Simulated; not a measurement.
**Debugging a calculation of FeCo3**

Someone meant to compute FeCo3 with PBEsol, plane waves and PAW and wrote this input.

```yaml
crystal:
  lattice:
    - [3.53570262, 0.0, 0.0]
    - [0.0, 3.53570262, 0.0]
    - [0.0, 0.0, 3.53570262]
  atoms:
    - { symbol: Fe, position: [0.0, 0.0, 0.0], spin: 2.85 }
    - { symbol: Co, position: [1.7679, 1.7679, 0.0], spin: 1.83 }
    - { symbol: Co, position: [1.7679, 0.0, 1.7679], spin: 1.83 }
    - { symbol: Co, position: [0.0, 1.7679, 1.7679], spin: 1.83 }
basis:
  ecutwfc: 420
kpoints:
  mp_grid: { grid: [6, 6, 6] }
hamiltonian:
  xc: pbesol
scf:
  occupations: { method: gaussian, width: 0.1 }
  max_iter: 82
output:
  forces: true
  stress: true
  eigenvalues: true
  populations: true
magnetization:
  spin_polarized: true
```

Command:

```bash
dft run input.yaml --threads 1 --pin off --max-ram 2560MiB --backend cpu --events-out ev --progress --plain --runs-dir out
```

From the log (HF is the Harris–Foulkes energy, dr2 the density residual in eV):

```text
Space group: R3m (ITA 160), of the structure as read, at distance tolerance 3.5e-5 Å
k-points: 32 of 216 (time reversal used)
PAW frozen core: Fe, regenerated for the run's functional, and the local potential with it (the file was generated under x = pbe(κ = 0.804, μ = 0.2195), c = pbe(β = 0.0667))
PAW frozen core: Co, regenerated for the run's functional, and the local potential with it (the file was generated under x = pbe(κ = 0.804, μ = 0.2195), c = pbe(β = 0.0667))
Initial density: superposition of atomic densities
Starting moments: Σ|m| = 8.34 μB on 4 of 4 sites
SCF iter   1: HF=-19241.424836 eV  Δρ=4.50e-1 (↑1.72e-1 ↓4.50e-1) dr2=5.41e1  dr2_m=1.77e1  M=2.103 μB ∫|m|=2.120 μB
spin=Collinear: Kerker preconditioning applied to the charge; magnetization (m = ρ↑ − ρ↓) channel mixes plain (no charge-response kernel on spin).
SCF iter   2: HF=-19357.430595 eV  Δρ=3.17e-1 (↑1.04e-1 ↓3.17e-1) dr2=3.12e1  dr2_m=9.88e0  M=1.799 μB ∫|m|=1.842 μB
SCF iter   3: HF=-19507.745653 eV  Δρ=1.58e-1 (↑6.45e-2 ↓1.58e-1) dr2=2.42e1  dr2_m=1.74e0  M=0.553 μB ∫|m|=0.641 μB
SCF iter   4: HF=-19505.334043 eV  Δρ=7.21e-2 (↑5.40e-2 ↓7.21e-2) dr2=3.12e0  dr2_m=3.17e-1  M=0.847 μB ∫|m|=0.946 μB
   ...
SCF iter  15: HF=-19507.690987 eV  Δρ=3.66e-5 (↑2.55e-5 ↓3.66e-5) dr2=1.17e-6  dr2_m=1.50e-8  M=1.716 μB ∫|m|=1.754 μB
SCF iter  16: HF=-19507.690987 eV  Δρ=5.34e-6 (↑5.26e-6 ↓5.34e-6) dr2=2.87e-8  dr2_m=4.65e-11  M=1.716 μB ∫|m|=1.754 μB
SCF iter  17: F=-19507.690987 eV  HF=-19507.690987 eV  Δρ=1.12e-6 (↑9.00e-7 ↓1.12e-6) dr2=9.89e-10  dr2_m=6.72e-11  M=1.716 μB ∫|m|=1.754 μB
SCF 1 converged in 17 iterations: F = -19507.690987 eV  dr2 = 9.89e-10
SCF converged after 17 iterations
Magnetization: 1.7163 μB (34.3581 up, 32.6419 down)
Absolute magnetization: 1.7561 μB (∫|ρ↑−ρ↓|, with the PAW one-centre terms)
Per-site moments (μB) at R_I (Å): [(0.5486, 0.4787), (0.2009, 0.4787), (0.2009, 0.4787), (0.2009, 0.4787)]
Free energy (F): -19507.690987 eV
E sigma→0 (E₀):  -19507.682316 eV
Entropy (-TS):   -0.017342 eV (-4.335 meV/atom)
Fermi energy:    18.406976 eV
--- Forces (eV/Å), atoms counted from 1 ---
  atom   1  Fe   247.84067675   247.84067675   247.84067675
  atom   2  Co  -248.23768469  -248.23768469   248.63463399
  atom   3  Co  -248.23768469   248.63463399  -248.23768469
  atom   4  Co   248.63463399  -248.23768469  -248.23768469
--- Stress (GPa, compression-positive) ---
     1481.830821      -0.968026      -0.968026
       -0.968026    1481.830821      -0.968026
       -0.968026      -0.968026    1481.830821
  P = ⅓ Tr σ = 1481.8308 GPa (14818.308 kbar)
```

Task: The run finished without an error. What is wrong all the same?

Result: The fault is Cartesian positions typed as fractional ones. The positions, taken modulo the cell, no longer form the crystal. The cure is fractional positions.

The change to the input (which also takes the mesh and iteration limit of the reference run):

```diff
 crystal:
   atoms:
-    - { symbol: Fe, position: [0.0, 0.0, 0.0], spin: 2.85 }
-    - { symbol: Co, position: [1.7679, 1.7679, 0.0], spin: 1.83 }
-    - { symbol: Co, position: [1.7679, 0.0, 1.7679], spin: 1.83 }
-    - { symbol: Co, position: [0.0, 1.7679, 1.7679], spin: 1.83 }
+    - { symbol: Fe, position: [0.0, 0.0, 0.0], spin: 2.89 }
+    - { symbol: Co, position: [0.5, 0.5, 0.0], spin: 1.87 }
+    - { symbol: Co, position: [0.5, 0.0, 0.5], spin: 1.87 }
+    - { symbol: Co, position: [0.0, 0.5, 0.5], spin: 1.87 }
 kpoints:
-  mp_grid: { grid: [6, 6, 6] }
+  mp_grid: { grid: [12, 12, 12] }
 scf:
-  max_iter: 82
```

With the mended input the run converges and gives no gap, a pressure of -8.48 GPa. The faulty run's energy lay 55.00 eV per atom higher.

The mended run took 32 s on 1 thread of Oxide Virtual Turin-like Processor (Zen 5), on a shared host, peak memory 0.64 GiB.